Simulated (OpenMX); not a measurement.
A run of OpenMX 3.8.5 is set up as follows.

File MnPd.dat:

```
System.CurrrentDirectory             ./
System.Name                          MnPd
DATA.PATH                            ./DFT_DATA13
level.of.stdout                      1
level.of.fileout                     1
Species.Number                       2
<Definition.of.Atomic.Species
  Pd  Pd7.0-s3p2d2           Pd_PBE13
  Mn  Mn6.0-s3p2d2           Mn_PBE13
Definition.of.Atomic.Species>

Atoms.Number                         2
Atoms.SpeciesAndCoordinates.Unit     FRAC
<Atoms.SpeciesAndCoordinates
    1  Pd    0.5000000000    0.5000000000    0.5000000000   8.000  8.000
    2  Mn    0.0000000000    0.0000000000    0.0000000000   9.500  5.500
Atoms.SpeciesAndCoordinates>

Atoms.UnitVectors.Unit               Ang
<Atoms.UnitVectors
     2.9920800000    0.0000000000    0.0000000000
     0.0000000000    2.9920800000    0.0000000000
     0.0000000000    0.0000000000    3.5850000000
Atoms.UnitVectors>

scf.XcType                           GGA-PBE
scf.SpinPolarization                 on
scf.ElectronicTemperature            580.226
scf.energycutoff                     400.0
scf.maxIter                          160
scf.EigenvalueSolver                 band
scf.Kgrid                            7 7 7
scf.Mixing.Type                      rmm-diisk
scf.Init.Mixing.Weight               0.01
scf.Min.Mixing.Weight                0.001
scf.Max.Mixing.Weight                0.2
scf.Mixing.History                   40
scf.Mixing.StartPulay                15
scf.criterion                        1.0e-8
scf.stress.tensor                    on
MD.Type                              nomd
```

Potentials or basis: OpenMX 2013 PBE set, Pd7.0-s3p2d2, Mn6.0-s3p2d2, grid cutoff 400 Ry.

Run with:

```sh
$ openmx MnPd.dat -nt 1 > MnPd.std
```

Problem. Predict the band gap on the k mesh.

Solution. None (metal or under the smearing width).

Problem. What does it give for the Mulliken charges?

Solution. Pd -0.33; Mn +0.33 e.

Caveat: the basis of atomic orbitals isn't converged, which shifts pressures, moduli and gaps.

Run time: the PBE single point behind this (2 atoms in its input) took 2.2 min on one thread of Arm Neoverse V2. The host was shared with other jobs.
